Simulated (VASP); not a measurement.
The system is RbAsF6.

```xyz
8
Lattice="3.7175 2.1463 2.4759 -3.7175 2.1463 2.4759 0.0000 -4.2926 2.4759" Properties=species:S:1:pos:R:3 pbc="T T T"
Rb    0.0000    0.0000    3.7138
As    0.0000    0.0000    0.0000
F    -0.3256    2.9121    3.9343
F     2.3591    1.7380    3.4934
F    -2.6847    1.1740    3.4934
F     0.3256   -2.9121    3.4934
F     2.6847   -1.1740    3.9343
F    -2.3591   -1.7380    3.9343
```

The cell comes from a database or a generator and needn't be the stable form of this composition.

```yaml
Program: VASP 6.6.1
Task: single point
Functional: PBE
Potentials_or_basis: VASP PAW PBE potentials, release 64 (Rb_sv, As, F)
Cutoff: 520 eV
k_mesh: 6 × 6 × 6
Occupations: fermi-dirac, width 0.05 eV
Spin: no spin polarisation
```

On this cell: pressure 5.7 GPa; largest force 0.783 eV/Å; band gap on the k mesh 5.63 eV, direct.

The same run follows on a disturbed copy (atoms moved at random, drawn with an rms of 0.05 Å):

```xyz
8
Lattice="3.7175 2.1463 2.4759 -3.7175 2.1463 2.4759 0.0000 -4.2926 2.4759" Properties=species:S:1:pos:R:3 pbc="T T T"
Rb   -0.0091   -0.0109    3.7193
As    0.0092   -0.0087    0.0566
F    -0.3266    2.8285    3.9254
F     2.3447    1.7561    3.4482
F    -2.6743    1.1666    3.4784
F     0.3218   -2.8978    3.4821
F     2.6459   -1.1681    3.9094
F    -2.3969   -1.7769    3.9574
```

Question: What does the disturbed cell give?

Answer: The energy moves by +26.3 meV/atom; pressure 5.4 GPa; largest force 3.661 eV/Å; band gap on the k mesh 5.29 eV, direct.

Forces on the atoms (eV/Å):
```
Rb   0.011 -0.014  0.158
As  -1.356 -0.223 -3.393
F    0.075  0.778  0.496
F   -1.233 -0.483  1.256
F    0.770 -0.880  1.210
F    0.176  0.771  0.793
F    0.468 -0.367  0.348
F    1.089  0.418 -0.868
```

Stress tensor (GPa, compression positive):
```
 6.89  1.03 -2.49
 1.03  3.17 -1.68
-2.49 -1.68  6.22
```

A k mesh can miss the band edges.

Timing: of two timed runs behind this (PBE single point; inputs of 8 atoms), the shorter took 75 s of wall time and the longer 3.8 min, on one MPI rank of Intel Xeon 6975P-C (Granite Rapids). Launch command: `mpirun -np 1 vasp_std > vasp.out`. The hosts were shared with other jobs.
